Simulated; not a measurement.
MnAu4:

```xyz
5
Lattice="-3.2653 3.2653 2.0011 3.2653 -3.2653 2.0011 3.2653 3.2653 -2.0011" Properties=species:S:1:pos:R:3 pbc="T T T"
Au    1.3362    3.9284    0.0000
Au    0.6631    1.9290    2.0011
Au    2.6021    1.3362    0.0000
Au    1.9290   -0.6631    2.0011
Mn    0.0000    0.0000    0.0000
```

The cell is a database's computed one.

* Program: an electronic-structure code
* Task: relaxation of cell and atoms
* Functional: revPBE
* Dispersion: D4
* Potentials or basis: built-in PAW
* Cutoff: 420 eV (not typed: the program's choice for these potentials)
* k mesh: 8 × 8 × 8
* Occupations: fermi-dirac, width 0.05 eV
* Spin: collinear spin, ferromagnetic start
* Starting moments: [0.0, 0.0, 0.0, 0.0, 4.0] μB

At the start: volume 17.07 Å³/atom.

Question: Where does the relaxation end?

Answer: It ends after 4 steps and the volume is 16.64 Å³/atom (-2.5 %); space group I4/m (No. 87, to 0.05 Å); moment 4.13 μB per cell.

Step by step:
| step | energy change (eV) | largest force (eV/Å) | volume (Å³) |
| --- | --- | --- | --- |
| 1 | 0.0000 | 0.0295 | 85.34 |
| 2 | -0.0240 | 0.0089 | 83.43 |
| 3 | -0.0243 | 0.0019 | 83.22 |
| 4 | -0.0234 | 0.0019 | 83.22 |

Final structure:
```
Au Mn
1.0
    -3.23839    3.23839    1.98382
     3.23839   -3.23839    1.98382
     3.23839    3.23839   -1.98382
Au Mn
4 1
Cartesian
  1.3273 3.8952 0.0000
  0.6568 1.9111 1.9838
  2.5815 1.3273 0.0000
  1.9111 -0.6568 1.9838
  0.0000 0.0000 0.0000
```

Caveat: the plane-wave basis is chosen anew once the cell has moved, so the energies of steps on either side of that aren't comparable; the PAW data sets come from PBE, with cores solved anew for the run's functional, which leaves a small shift of forces and pressure.

The revPBE+D4 cell relaxation behind this (5 atoms in its input) took 1.7 min of wall time on 2 threads of AMD EPYC 7R13 (Zen 3), with a peak memory of 0.85 GiB. Launch command: `dft run input.yaml --threads 2 --pin off --max-ram 5632MiB --backend cpu --events-out ev --progress --plain --runs-dir out`. The host was shared, and the program was a development build.
